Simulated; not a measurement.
# VO₂

Method: PBE+U (U_eff = 3.2 eV on V 3d), scalar-relativistic; collinear spin; PAW, 420 eV, Γ-centred 6×6×6 mesh, 0.05 eV Gaussian smearing. The datasets are the program's generated set soft_2.

```
V O
1.0
     4.48264    0.00000    0.00000
     0.00000    4.48264    0.00000
     0.00000    0.00000    3.02469
V O
2 4
Cartesian
  0.0000 0.0000 0.0000
  2.2413 2.2413 1.5123
  1.3398 1.3398 0.0000
  0.9015 3.5812 1.5123
  3.1428 3.1428 0.0000
  3.5812 0.9015 1.5123
```

The chain of runs began from a measured cell (COD), expanded in volume. The relaxation kept the space group but changed the cell's proportions, one axis by 5 % at equal volume, so the results may not describe the measured structure. The database's entry of this formula in the relaxed cell's space group, P4_2/mnm, has axes of 4.555 × 4.555 × 2.853 Å and 9.86 Å³/atom (2018), the relaxed one 4.483 × 4.483 × 3.025 Å and 10.13.

Magnetic state: ferromagnetic, site spin moments V 0.86; O -0.06 μB.

Cell and atoms are those of this level's equilibrium.

The cell has space group P4_2/mnm (read at 0.01 Å). In it the stress is -0.03, -0.03, 0.08, 0.00, 0.00, 0.00 GPa, so the shape isn't fully relaxed, and the largest force component 0.003 eV/Å. Each change below starts from this cell, without further relaxation. Stress is in GPa, positive in compression, in the order xx, yy, zz, yz, xz, xy; energies are counted from the cell above.

**Question.** What happens when atom 6 (O) is moved by 0.05 Å along x?

**Answer.** The energy changes by 13.3 meV per cell, and the force on it along the shift is -0.535 eV/Å (−F/u = 10.69 eV/Å²). Stress: 0.17, -0.03, 0.29, 0.00, 0.00, 0.53.
| atom | Fx (eV/Å) | Fy | Fz |
| --- | --- | --- | --- |
| V1 | 0.066 | -0.080 | 0.000 |
| V2 | -0.063 | 0.030 | 0.000 |
| O3 | 0.340 | 0.078 | 0.000 |
| O4 | 0.229 | -0.205 | 0.000 |
| O5 | -0.038 | -0.073 | 0.000 |
| O6 | -0.535 | 0.250 | 0.000 |
In a harmonic crystal the energy would rise by −½F·u = ½ × 10.69 × 0.05² eV = 13.4 meV, which matches.

**Question.** A single strain component, atoms carried along, gave the stress 0.13, 0.16, 0.33, -4.55, 0.00, 0.00. Which component, and about how large?

**Answer.** An engineering strain of 3 % in yz; the energy changes by 26.1 meV per cell.

**Question.** All atoms and the cell are disturbed at random:
```xyz
6
Lattice="4.5243 0.0411 -0.0059 0.0411 4.4772 -0.0098 -0.0040 -0.0066 3.0152" Properties=species:S:1:pos:R:3 pbc="T T T"
V    -0.0006   -0.0482    0.0129
V     2.2272    2.2545    1.4740
O     1.2895    1.2436   -0.0388
O     0.9337    3.6852    1.5484
O     3.2055    3.2044    0.0306
O     3.7522    0.9463    1.4563
```
Give the energy change, the stress and the forces.

**Answer.** 609.3 meV per cell; stress 0.52, 1.29, 3.44, 1.98, -2.11, 0.63 GPa. The gap on the mesh goes from 0.88 eV to 0.65 eV. Spin moments: V 0.79, 0.93; O -0.06, -0.07 μB.
| atom | Fx (eV/Å) | Fy | Fz |
| --- | --- | --- | --- |
| V1 | -1.155 | 0.618 | 0.044 |
| V2 | 0.464 | -0.568 | 0.087 |
| O3 | 2.487 | 2.597 | 0.270 |
| O4 | 1.616 | -2.589 | -0.784 |
| O5 | -1.195 | -1.199 | -0.378 |
| O6 | -2.217 | 1.141 | 0.760 |

With a Hubbard U or exact exchange the result depends on the state in which the open shell ends, and a lower one can't be excluded. Site moments are of spin, integrated over atomic spheres.

The vanadium moment of 0.86 μB fits V⁴⁺ with one 3d electron, but the 0.88 eV gap contradicts the known metallic, paramagnetic character of rutile VO₂. The likely cause is the static Hubbard correction acting on a ferromagnetically ordered state, which can split the partly filled t₂g manifold into a full majority-spin band and empty ones. Such a filled band would occupy V–V bonding and antibonding combinations alike, which probably contributes to the long c axis, though the functional and U may also lengthen it directly.

The response to the oxygen shift reflects the planar OV₃ unit. Motion along x mixes stiff V–O stretching within that plane with softer bending out of it, so the restoring force isn't antiparallel to the shift and has a y component of 0.250 eV/Å.

With only one vanadium per chain repeat along c, this cell can't form the V–V pairs of the monoclinic insulator, so its gap says nothing about the Peierls contribution to the metal–insulator transition.

Timing: 4 timed runs behind this (inputs of 6 atoms) took 12 to 36 s of wall time each, on 4 threads of Arm Neoverse V2. Launch command: `dft run input.yaml --threads 4 --pin off --max-ram 7168MiB --backend cpu --events-out ev --progress --plain --runs-dir out`. The hosts were shared, and the program was a development build.
